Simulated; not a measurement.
# AgI: levels along high-symmetry lines

```yaml
crystal:
  lattice:
    - [4.58000, 0.00000, 0.00000]
    - [0.00000, 4.58000, 0.00000]
    - [0.00000, 0.00000, 6.00000]
  atoms:
    - { symbol: Ag, position: [0.00000, 0.00000, 0.00000] }
    - { symbol: Ag, position: [0.50000, 0.50000, 0.00000] }
    - { symbol: I, position: [0.50000, 0.00000, 0.30000] }
    - { symbol: I, position: [0.00000, 0.50000, 0.70000] }
```

Atom numbers follow the list: Ag1, Ag2, I3, I4.

The cell is COD entry 1509387, as deposited and not checked against the literature; nothing was relaxed.

No spin–orbit coupling, which matters for the heavy atoms here.

Theory: DFT, PBE, all-electron LAPW, scalar-relativistic.

Settings: a Γ-centred 5×5×4 k mesh, Fermi–Dirac smearing of 0.01 eV, basis error target 1 meV/atom, no spin polarisation.

Points in fractions of the reciprocal vectors of this cell: Γ (0, 0, 0), X (0, 0.5, 0), M (0.5, 0.5, 0), Z (0, 0, 0.5), R (0, 0.5, 0.5), A (0.5, 0.5, 0.5). The path joins them by straight lines in the order Γ–X–M–Γ–Z–R–A–Z–X; legs that retrace an earlier one aren't tabulated. Energies are in eV from the top of the valence band.

Question: Is there a gap, and where are the band edges?

Answer: 1.31 eV, direct at Γ.

Question: List the levels between -5 and 5 eV at the symmetry points.

Answer: 
Γ: -4.70, -4.14, -4.09 (×2), -3.90, -3.44 (×2), -2.89, -2.66, -2.64, -2.25, -1.87 (×2), -0.74, 0.00 (×2), 1.31, 3.40, 4.12
X: -4.22 (×2), -3.86 (×2), -3.41 (×2), -3.20 (×2), -3.10 (×2), -3.00 (×2), -1.41 (×2), -0.77 (×2), 3.66 (×2), 4.93 (×2)
M: -4.62 (×2), -3.77 (×2), -3.50 (×2), -3.44 (×2), -2.85 (×2), -1.94 (×2), -1.81 (×2), -1.59 (×2), 3.28 (×2), 3.32 (×2)
Z: -4.57, -4.36, -4.25 (×2), -3.90, -3.31 (×2), -2.86, -2.66, -2.66, -2.25, -1.30 (×2), -1.11, -0.73 (×2), 3.28, 3.88, 4.05, 4.69
R: -4.23 (×2), -3.88 (×2), -3.71 (×2), -3.20 (×2), -3.12 (×2), -3.06 (×2), -0.67 (×2), -0.57 (×2), 2.47 (×2)
A: -4.27 (×2), -3.74 (×2), -3.59 (×2), -3.34 (×2), -2.85 (×2), -2.50 (×2), -2.29 (×2), -1.62 (×2), 4.55 (×2)

The run behind this (4 atoms in its input) took 39 s of wall time on one thread of Intel Xeon 6975P-C (Granite Rapids), with a peak memory of 0.45 GiB. Command: `dft run input.yaml --threads 1 --pin off --max-ram 4096MiB --backend cpu --events-out ev --progress --plain --runs-dir out`. The host was shared, and the program was a development build.
